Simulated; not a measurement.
## Fe, settings compared

The command:

```bash
dft run input.yaml --threads 1 --pin off --max-ram 2560MiB --backend cpu --events-out ev --progress --plain --runs-dir out
```

input.yaml:

```yaml
crystal:
  lattice:
    - [0.0, 1.75523, 1.75523]
    - [1.75523, 0.0, 1.75523]
    - [1.75523, 1.75523, 0.0]
  atoms:
    - { symbol: Fe, position: [0.0, 0.0, 0.0] }
  symmetry: { tolerance: 0.0003 }
kpoints:
  mp_grid: { grid: [9, 9, 9], shift: [0, 0, 0] }
magnetization:
  spin_polarized: false
scf:
  occupations: { method: fermi_dirac, width: 0.0577 }
hamiltonian:
  pseudopotentials: { kind: paw }
  xc: pbe
basis:
  ecutwfc: 420
output:
  forces: true
  stress: true
  eigenvalues: true
relax:
  max_steps: 40
  cell: {}
```

Origin of the cell: a database entry, scaled a little.

Output of this run (shortened):

```
Pseudopotentials: kind: paw
Pseudopotential: Fe, paw, valence charge 16, recommended cutoff 420 eV (normal), Fe.paw
Functional definition: PBE
  exchange = pbe_x(kappa = kappa, mu = beta*pi^2/3)
  correlation = pbe_c(beta = beta)
Crystal: 1 atoms, lattice volume = 10.815 Å³
Basis set: ecut = 420 eV, 181 PW (Γ), exchange–correlation on 36×36×36 points (8 copies of the dense FFT grid, shifted against one another)
Bands: 12, of which v1, the nominal top of the filled ones, is band 8 counted from 1 (7 counted from 0)
Symmetry: 48 space group operations
Space group: Fm-3m (ITA 225), of the structure as read, at distance tolerance 6.6e-4 Å
k-points: 35 of 729
Initial density: superposition of atomic densities (neutral atoms: chi_scale 0, normalization atom), corrected by the library's trained network
Functional: x = pbe(κ = 0.804, μ = 0.219515), c = pbe(β = 0.066725)
SCF iter   1: F=—  HF=-4480.315954 eV  Δρ=3.78e-3  dr2=6.99e-4
SCF iter   2: F=—  HF=-4480.315768 eV  Δρ=1.16e-3  dr2=2.68e-5
SCF iter   3: F=—  HF=-4480.315767 eV  Δρ=3.74e-4  dr2=3.27e-6
SCF iter   4: F=-4480.315768 eV  HF=-4480.315768 eV  Δρ=2.05e-5  dr2=1.58e-8
SCF iter   5: F=-4480.315768 eV  HF=-4480.315768 eV  Δρ=1.91e-6  dr2=1.51e-10
SCF iter   6: F=-4480.315768 eV  HF=-4480.315768 eV  Δρ=3.02e-7  dr2=1.89e-12
relax step   1: F+E_penalty+E_count = -4480.315768 eV  Δ(F+E_penalty+E_count) = +0.000e0 eV  max|allowed force component| = 0.000e0 eV/Å  Δτ_max = 0.0000 Å  P = -13.444 GPa  Ω = 10.815 Å³  (6 […]
relax step   2: F+E_penalty+E_count = -4480.336878 eV  Δ(F+E_penalty+E_count) = -2.111e-2 eV  max|allowed force component| = 0.000e0 eV/Å  Δτ_max = 0.0000 Å  P = -5.548 GPa  Ω = 10.467 Å³  en […]
relax step   3: F+E_penalty+E_count = -4480.340700 eV  Δ(F+E_penalty+E_count) = -3.823e-3 eV  max|allowed force component| = 0.000e0 eV/Å  Δτ_max = 0.0000 Å  P = +0.584 GPa  Ω = 10.236 Å³  en […]
relax step   4: F+E_penalty+E_count = -4480.340724 eV  Δ(F+E_penalty+E_count) = -2.425e-5 eV  max|allowed force component| = 0.000e0 eV/Å  Δτ_max = 0.0000 Å  P = -0.021 GPa  Ω = 10.257 Å³  en […]
relax step   5: F+E_penalty+E_count = -4480.340391 eV  Δ(F+E_penalty+E_count) = +3.337e-4 eV  max|allowed force component| = 0.000e0 eV/Å  Δτ_max = 0.0000 Å  P = -0.017 GPa  Ω = 10.257 Å³  stress off target by 1.75e-2 GPa […]
SCF 5 converged in 6 iterations: F = -4480.340391 eV  dr2 = 5.29e-15
basis re-selected at this cell: Δ(F+E_penalty+E_count) = +3.337e-4 eV, ΔP = +0.004 GPa vs the last step (what re-selecting the basis moved, of the pressure what is left beyond the Pulay corre […]
SCF converged after 6 iterations
Free energy (F): -4480.340391 eV
Harris-Foulkes:  -4480.340391 eV  (|F-HF|=9.09e-13)
Internal energy: -4480.326379 eV  (E = F + TS)
E sigma→0 (E₀):  -4480.333385 eV
Entropy (-TS):   -0.014011 eV (-14.011 meV/atom)
Fermi energy:    20.919567 eV
--- Per-component energies (eV) ---
  E_band       = -178.804171
  E_kinetic    = 354.900263
  E_local      = -1932.676435  (includes V_loc(G=0)·N_el)
  E_nonlocal   = 213.318161
  E_hartree    = 817.170114
  E_xc         = -119.450269
  E_vxc        = -153.937174  (∫ρ·V_xc dr)
  E_paw        = -1363.442537  (= ΣΔE_a)
  E_vpaw       = -294.749978  (= ΣTr[D̂ρ^β])
  E_aug_tail   = 0.000768  (compensation charges beyond the density's cutoff)
  E_ewald      = -2450.146445
  E_smearing   = -0.014011  (= −TS)
  Σ components = -4480.340391   (vs F -4480.340391, Δ=0.00e0)
--- Forces (eV/Å), atoms counted from 1 ---
  atom   1  Fe    -0.000000     0.000000    -0.000000
  max |Σ_I F_I| component: 0.0 eV/Å
--- Stress (GPa, compression-positive) ---
       -0.017481      -0.000000       0.000000
       -0.000000      -0.017481       0.000000
        0.000000       0.000000      -0.017481
  P = ⅓ Tr σ = -0.0175 GPa (-0.175 kbar)
--- Relaxed structure (4 steps of the walk, 4 accepted, 1 SCFs on fresh bases) ---
  F+E_penalty+E_count = -4480.340391 eV   max|allowed force component| = 0.000e0 eV/Å   (the final SCF, on the basis selected at the relaxed cell)
  cell:  # Å, volume = 10.2572 Å³
    - [0.0, 1.724511, 1.724511]
    - [1.724511, 0.0, 1.724511]
    - [1.724511, 1.724511, 0.0]
  atoms:
    - { symbol: Fe, position: [0.0, 0.0, 0.0] }
```

The same input was run again with these changes:

1. `basis.ecutwfc` 420 → "200 eV"
2. `kpoints.mp_grid.grid` [9, 9, 9] → [4, 4, 4]; `scf.eigensolver.kind` default → davidson; `basis.precision` default → f64
3. `hamiltonian.dispersion` default → d3bj; `scf.occupations.method` fermi_dirac → methfessel_paxton; `scf.occupations.width` 0.0577 → 0.01; `relax.f_tol` default → 0.02; `relax.max_displacement` default → 0.5
4. `scf.occupations` { method: fermi_dirac, width: 0.0577 } → { method: methfessel_paxton, width: 1.0 }; `scf.max_iter` default → 75

| run | end | SCF iterations | volume (Å³/atom) | max force component (eV/Å) | moment (μB) | ΔE(σ→0) (meV/atom) |
| --- | --- | --- | --- | --- | --- | --- |
| base | converged | 30 | 10.26 | 0.000 | – | 0 |
| 1 | relaxation steps ran out | 219 | – | – | – | – |
| 2 | converged | 30 | 10.28 | 0.000 | – | 37.88 |
| 3 | converged | 25 | 10.03 | 0.000 | – | – |
| 4 | converged | 23 | 10.29 | 0.000 | – | 17.94 |

Energies are compared only where functional, datasets, charge and starting cell are the same.

Not properties of the system: run 2 (too coarse or loose: `kpoints.mp_grid.grid` = [4, 4, 4]), run 4 (a smearing of electronvolts).

Caveats of the base run: no spin polarisation, so a magnetic state may lie lower; the k mesh is coarse if the cell is a metal; the relaxation held the start's symmetry, so the end may be a saddle point.

Run 4: wide smearing.

The base run took 1.6 s of wall time on 1 CPU thread(s) of a shared host, from the program's own first density.
